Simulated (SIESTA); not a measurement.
La2O3 under changes of volume

One of the cells (22.446 Å³/atom); the others are scaled copies at fixed shape and fractional positions:

```
La O
1.0
     6.26678    0.00000    0.00000
    -3.13339    5.42719    0.00000
     0.00000    0.00000    3.29977
La O
2 3
Direct
  0.66667 0.33333 0.50000
  0.33333 0.66667 0.50000
  0.50801 0.00000 0.00000
  0.00000 0.50801 0.00000
  0.49199 0.49199 0.00000
```

The cell comes from a database or a generator and needn't be the stable form of this composition.

```yaml
Program: SIESTA 5.4.2
Functional: PBEsol
Potentials_or_basis: PseudoDojo 0.4 standard (PBEsol files)
Basis: DZP (energy shift 0.003 Ry; two zetas on semicore shells)
Grid_cutoff: 800 Ry
Energy_shift: 0.003 Ry
k_mesh: 4 × 4 × 6
Occupations: fermi-dirac, width 0.05 eV
Spin: no spin polarisation
```

| volume (Å³/atom) | energy over the lowest point (meV/atom) | pressure (GPa) | gap on the mesh (eV) | largest force (eV/Å) |
| --- | --- | --- | --- | --- |
| 21.099 | ? | ? | ? | ? |
| 21.548 | 51.13 | 9.6 | 1.01 | 0.009 |
| 21.997 | 28.15 | 6.9 | 1.12 | 0.022 |
| 22.446 | 12.40 | 4.4 | 1.23 | 0.034 |
| 22.895 | 3.26 | 2.2 | 1.33 | 0.045 |
| 23.344 | 0.00 | 0.2 | 1.33 | 0.055 |
| 23.792 | 1.93 | -1.6 | 1.33 | 0.064 |

Q: What does the run at 21.099 Å³/atom give?

A: Energy over the lowest point 82.03 meV/atom; pressure 12.5 GPa; gap on the mesh 0.88 eV; largest force 0.006 eV/Å.

Worked out: A Birch-Murnaghan fit of order 3 (a polynomial in V^(-2/3)) to the other rows has its minimum at 23.39 Å³/atom with B0 = V·E''(V) = 96 GPa and B' = 4.7 at fixed shape and positions, which overstates the stiffness. It gives 82.32 meV/atom at 21.099 Å³/atom, against the run's 82.03, and -dE/dV = 12.7 GPa, against 12.5. A parabola through the other rows of the gap, of slope 9.46 eV per unit of ln V there, extrapolates to 0.82 eV, against the run's 0.88.

Energies are extrapolated to zero smearing.

Caveats: spin-orbit coupling is left out, which moves the levels of the heavy elements; the basis of atomic orbitals isn't converged, which shifts pressures, moduli and gaps.

A mesh can miss the band edges.

Timing: 7 timed runs behind this (PBEsol single point; inputs of 5 atoms) needed 93 s to 1.9 min of wall time each (median 1.7 min), on one thread of Arm Neoverse V1. Launch command of the longest: `siesta < La2O3.fdf > La2O3.out 2>&1`. The hosts were shared with other jobs, which can slow a run.
